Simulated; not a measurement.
**Trial structures of Rb2ZrF6**

Rb2ZrF6 was placed in 5 structures, taken from a database of computed structures, borrowed from other compounds or built from prototypes, and relaxed with PBEsol and then r2SCAN+rVV10 in a PAW code, symmetry kept. Energies are static, from a final single point; gaps are the least over its mesh and special points. Computed values for non-magnetic cells; some structures come from databases, others from prototypes and may be hypothetical.

| start | ends in | volume (Å³/atom) | energy, r2SCAN+rVV10 (meV/atom) | gap, r2SCAN+rVV10 (eV) | shaken (PBEsol) |
| --- | --- | --- | --- | --- | --- |
| Li2ZrF6 type (No. 162) | P-31m | 19.78 | 58 | 7.51 | not tested |
| Ce2ZrO6 type (No. 71) | Immm | 16.83 | 68 | 6.35 | not tested |
| V2CdO6 type (No. 12) | C2/m | 18.26 | 138 | 6.23 | not tested |
| database cell P-3m1 (9 atoms) | P-3m1 | 16.62 | 0 | 7.58 | not tested |
| Cs2SnI6 type (No. 225) | Fm-3m | 18.09 | 63 | 7.83 | not tested |

Energies count from the lowest cell; the last column tells what a randomly displaced small cell does when relaxed without symmetry, which tests only the distortions that fit it.

Of the symmetric cells the lowest is the one started from database cell P-3m1 (9 atoms), which ends in P-3m1 (No. 164), 58 meV an atom below the next (Li2ZrF6 type (No. 162)). Other structures, not tried here, could lie lower.

The cells in order of energy (the first three):
- database cell P-3m1 (9 atoms): P-3m1, 16.62 Å³ an atom. Rb is surrounded by 12 F at 2.85–3.08 Å; Zr is surrounded by 6 F at 2.01 Å; F is surrounded by 1 Zr at 2.01 Å and 4 Rb at 2.85–3.08 Å.
- Li2ZrF6 type (No. 162): P-31m, 19.78 Å³ an atom. Rb is surrounded by 6 F at 2.77 Å; Zr is surrounded by 6 F at 2.02 Å; F is surrounded by 1 Zr at 2.02 Å and 2 Rb at 2.77 Å.
- Cs2SnI6 type (No. 225): Fm-3m, 18.09 Å³ an atom. Rb is surrounded by 12 F at 3.07 Å; Zr is surrounded by 6 F at 2.01 Å; F is surrounded by 1 Zr at 2.01 Å and 4 Rb at 3.07 Å.

The lowest symmetric cell:
```
CELL_PARAMETERS angstrom
6.06410 0.00000 0.00000
-3.03205 5.25167 0.00000
0.00000 0.00000 4.69592
ATOMIC_POSITIONS crystal
Rb 0.33333 0.66667 0.70306
Rb 0.66667 0.33333 0.29694
Zr 0.00000 0.00000 0.00000
F 0.83919 0.16081 0.76665
F 0.83919 0.67837 0.76665
F 0.32163 0.16081 0.76665
F 0.16081 0.83919 0.23335
F 0.16081 0.32163 0.23335
F 0.67837 0.83919 0.23335
```

Wall-clock times with 9 atoms in the input: r2SCAN+rVV10 single point (5 runs), 8.9 to 31 s each; PBEsol relaxation (5 runs), 12 s to 2.5 min each; r2SCAN+rVV10 relaxation (5 runs), 20 s to 1.8 min each. They ran on 4 threads of various AMD EPYC and Arm Neoverse processors. Launch command: `dft run input.yaml --threads 4 --pin off --max-ram 4608MiB --backend cpu --events-out ev --progress --plain --runs-dir out`. This isn't a like-for-like benchmark. The hosts were shared, and the program was a development build.
